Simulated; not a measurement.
# GdIn3 (Pm-3m): single point with PBE

Aim: the single point of GdIn3 with PBE.

Everything below comes from runs of the program. Logs are shortened: lines on timing, memory, paths and dates and some standing lists are left out, and cuts for length are marked.

## (1) The crystal as given

It takes space group Pm-3m (No. 221, cubic). Conventional cell: a = 4.639 Å, b = 4.639 Å, c = 4.639 Å, α = 90.00°, β = 90.00°, γ = 90.00°. Around Gd (site symmetry m-3m) lie 12 In at 3.28 Å. Around In (site symmetry 4/mmm) lie 4 Gd at 3.28 Å and 8 In at 3.28 Å.

The cell comes from a database or a generator and needn't be the stable form of this composition.

## (2) Single point, PBE, collinear spin, ferromagnetic start

Contents of input.yaml:

```yaml
crystal:
  lattice:
    - [4.63934027, 0.0, 0.0]
    - [0.0, 4.63934027, 0.0]
    - [0.0, 0.0, 4.63934027]
  atoms:
    - { symbol: Gd, position: [0.0, 0.0, 0.0], spin: 8.5 }
    - { symbol: In, position: [0.5, 0.5, 0.0] }
    - { symbol: In, position: [0.0, 0.5, 0.5] }
    - { symbol: In, position: [0.5, 0.0, 0.5] }
hamiltonian:
  xc: pbe
  pseudopotentials: { kind: paw }
magnetization:
  spin_polarized: true
kpoints:
  mp_grid: { grid: [6, 6, 6] }
scf:
  occupations: { method: fermi_dirac, width: 0.05 }
output:
  forces: true
  stress: true
  eigenvalues: true
```

Potentials or basis: built-in PAW.

On the command line:

```sh
dft run input.yaml --threads 2 --pin off --max-ram 5120MiB --backend cpu --events-out ev --progress --plain --runs-dir out
```

The program printed:

```text
Warning: where an SCF of this run starts from atoms to list the orders of its open shells, Gd (site 0, from 0) starts with 6.64 μB on its 4f shell and 0.64 μB on its 5d shell, in the place of the 8.50 μB that the deck gives it: its open shells can hold no more by Hund's first rule. To start from spheres of the given moment, type scf.initial_density.shell_occupations: []
Warning: RAYON_NUM_THREADS=2 ignored (pool sized by the plan → 2); use --threads N
Engine: dft, aarch64-unknown-linux-gnu
Pseudopotentials: kind: paw
Pseudopotential: Gd, paw, valence charge 18, recommended cutoff 420 eV (normal), Gd.paw
Pseudopotential: In, paw, valence charge 13, recommended cutoff 420 eV (normal), In.paw
Functional definition: PBE
  parameter kappa = 0.804
  parameter beta = 0.06672455060314922
  exchange = pbe_x(kappa = kappa, mu = beta*pi^2/3)
  correlation = pbe_c(beta = beta)
Crystal: 4 atoms, lattice volume = 99.855 Å³
Basis set: ecut = 420 eV, 1935 PW (Γ), exchange–correlation on 64×64×64 points (8 copies of the dense FFT grid, shifted against one another)
Bands: 40, of which v1, the nominal top of the filled ones, is band 29 counted from 1 (28 counted from 0)
Symmetry: 48 space group operations
Space group: Pm-3m (ITA 221), of the structure as read, at distance tolerance 4.6e-5 Å
Magnetic group: BNS 221.92 (UNI 1594), of the structure as read, at distance tolerance 4.6e-5 Å
k-points: 20 of 216
Non-local potential: Gd, projectors of the file, l = 0: 3, l = 1: 2, l = 2: 2, l = 3: 3
Non-local potential: In, projectors of the file, l = 0: 2, l = 1: 2, l = 2: 2, l = 3: 2
PAW form: soft (Blöchl's): semilocal exchange-correlation on the pseudo side does not see the compensation charge
PAW one-centre angular grid: Gd, 590 points (default); XC on 64 Gauss nodes
PAW one-centre angular grid: In, 590 points (default); XC on 64 Gauss nodes
Initial density: superposition of atomic densities (chi_scale 0.1, normalization cell, long waves kept (reshape's long-wave potential 0.00 eV rms))
Starting moments: Σ|m| = 8.5 μB on 1 of 4 sites
Initial wavefunctions: pseudopotential atomic-orbital guess
Functional: x = pbe(κ = 0.804, μ = 0.2195149727645171), c = pbe(β = 0.06672455060314922)
[... 11 lines left out ...]
SCF iter   9: F=—  HF=-26127.551814 eV  |F-HF|=—  |Δ(HF+E_count)|=   1.14e-5  Δρ=1.80e-5 (↑9.74e-6 ↓1.80e-5)  dr2=9.67e-7  dr2_m=9.39e-8  M=7.018 μB ∫|m|=7.195 μB  β_m=0.99  ethr=1.33e-8  ⟨swp⟩=2.0  Hψ=2737  notcnv=0  defer=82
SCF iter  10: F=—  HF=-26127.551815 eV  |F-HF|=—  |Δ(HF+E_count)|=   2.43e-7  Δρ=3.75e-6 (↑2.20e-6 ↓3.75e-6)  dr2=3.89e-8  dr2_m=2.94e-9  M=7.018 μB ∫|m|=7.195 μB  β_m=1.00  ethr=1.70e-9  ⟨swp⟩=2.5  Hψ=2802  notcnv=0  defer=82
SCF iter  11: F=-26127.551815 eV  HF=-26127.551815 eV  |F-HF|=4.80e-10  |Δ(HF+E_count)|=   1.95e-8  Δρ=1.47e-6 (↑5.39e-7 ↓1.47e-6)  dr2=1.50e-9  dr2_m=7.39e-10  M=7.018 μB ∫|m|=7.195 μB  ethr=6.82e-11  ⟨swp⟩=8.4  Hψ=6585  notcnv=0
SCF 1 converged in 11 iterations: F = -26127.551815 eV  dr2 = 1.50e-9
SCF converged after 11 iterations
Magnetization: 7.0175 μB (32.0088 up, 24.9912 down)
Absolute magnetization: 7.1911 μB (∫|ρ↑−ρ↓|, with the PAW one-centre terms)
Spin contamination: 0.0801 ħ² per cell (⟨S²⟩ above its minimum at these occupations)
Per-site moments (μB) at R_I (Å): [(7.0017688133739835, 1.3532099481238917), (-0.01753696074774359, 1.3532099481238917), (-0.01753696074774415, 1.3532099481238917), (-0.017536960747744697, 1.3532099481238917)]
Free energy (F): -26127.551815 eV
Harris-Foulkes:  -26127.551815 eV  (|F-HF|=4.80e-10)
Internal energy: -26127.539065 eV  (E = F + TS)
E sigma→0 (E₀):  -26127.545440 eV
Entropy (-TS):   -0.012750 eV (-3.187 meV/atom)
Fermi energy:    12.346842 eV
--- Per-component energies (eV) ---
  E_band       = -17.984719
  E_kinetic    = 1131.762804
  E_local      = -5044.956985  (includes V_loc(G=0)·N_el)
  E_nonlocal   = 1388.365408
  E_hartree    = 2034.256917
  E_xc         = -882.108294
  E_vxc        = -554.595373  (∫ρ·V_xc dr)
  E_paw        = -18909.864677  (= ΣΔE_a)
  E_vpaw       = -1007.075800  (= ΣTr[D̂ρ^β])
  E_aug_tail   = 0.000079  (compensation charges beyond the density's cutoff)
  E_ewald      = -5844.994317
  E_smearing   = -0.012750  (= −TS)
  E_closure    = 0.000000  (closes the sum)
  Σ components = -26127.551815   (vs F -26127.551815, Δ=0.00e0)
--- Forces (eV/Å), atoms counted from 1 ---
  atom   1  Gd    -0.00000000    -0.00000000     0.00000000
  atom   2  In    -0.00000000    -0.00000000    -0.00000000
  atom   3  In     0.00000000    -0.00000000     0.00000000
  atom   4  In     0.00000000    -0.00000000     0.00000000
  max |Σ_I F_I| component: 4.93e-29 eV/Å
--- Stress (GPa, compression-positive) ---
        1.331502      -0.000000       0.000000
        0.000000       1.331502       0.000000
        0.000000       0.000000       1.331502
  P = ⅓ Tr σ = 1.3315 GPa (13.315 kbar)
--- Band table (eV; the first three rows and the last of 40) ---
  k-point 0 ↑: bands = ["-32.7537", "-10.2097", "-10.2097", "-10.2097", "-2.3741", "-2.3710", "-2.3710", "-2.3710", "-2.1858", "-2.1858", "-2.0520", "-2.0520", "-2.0520", "-1.9661", "-1.9661", "-1.8107", "-1.7922", "-1.7922", "-1.7922", "3.2079", "7.7717", "7.7717", "7.7717", "7.7781", "7.7781", "7.7781", "7.7845", "9.4536", "9.4536", "10.9929", "10.9929", "10.9929", "14.2783", "14.2783", "14.2783", "15.1159", "15.9047", "15.9047", "16.3920", "16.3920"]
  k-point 1 ↑: bands = ["-32.7535", "-10.2212", "-10.2105", "-10.2105", "-2.3633", "-2.3468", "-2.3365", "-2.3365", "-2.1773", "-2.1616", "-2.0596", "-2.0466", "-2.0466", "-1.9854", "-1.9656", "-1.8330", "-1.8330", "-1.8294", "-1.7922", "3.4352", "7.7524", "7.7682", "7.7755", "7.7755", "7.7824", "7.7824", "7.7846", "8.3504", "9.6396", "10.9853", "10.9853", "11.7717", "13.9879", "13.9879", "14.1363", "14.2914", "15.6148", "16.4384", "17.0747", "17.0747"]
  k-point 2 ↑: bands = ["-32.7531", "-10.2441", "-10.2119", "-10.2119", "-2.3467", "-2.2791", "-2.2412", "-2.2412", "-2.1584", "-2.1010", "-2.0761", "-2.0393", "-2.0393", "-2.0392", "-1.9660", "-1.9371", "-1.9371", "-1.8775", "-1.7921", "4.0966", "6.6919", "7.7507", "7.7797", "7.7797", "7.7848", "7.7905", "7.7950", "7.7950", "10.1934", "10.9205", "10.9205", "12.4524", "12.9083", "13.8755", "13.8755", "14.3186", "15.8351", "16.3856", "16.9291", "16.9291"]
  k-point 19 ↓: bands = ["-29.6796", "-8.0124", "-8.0124", "-8.0124", "-2.2625", "-2.2625", "-2.2625", "-2.2558", "-2.1879", "-2.1879", "-2.1879", "-2.0333", "-2.0333", "-2.0333", "-2.0017", "-2.0017", "-1.8255", "-1.8255", "-1.8255", "7.4702", "7.4702", "7.4702", "8.7290", "10.3884", "10.3884", "10.3884", "12.9169", "12.9169", "12.9169", "12.9639", "12.9639", "12.9639", "13.0408", "14.7708", "16.2091", "16.2091", "17.6258", "17.6258", "17.6258", "21.1081"]
```

Run time: 6.3 s. Hardware: 2 threads of Arm Neoverse V2, shared host; peak memory 0.47 GiB.

Results:

```
Free energy            : -26127.5518 eV
Pressure               : 1.3 GPa
Band gap on the k mesh : none (metal or under the smearing width)
Net moment             : 7.02 μB per cell
Absolute moment        : 7.19 μB per cell
Site moments           : Gd +7.00; In -0.02 μB
```

Caveat: spin-orbit coupling is left out, which moves the levels of the heavy elements; without U or exact exchange the f levels are misplaced, which can shift volumes. The state reached can hang on the start; a lower one may exist.
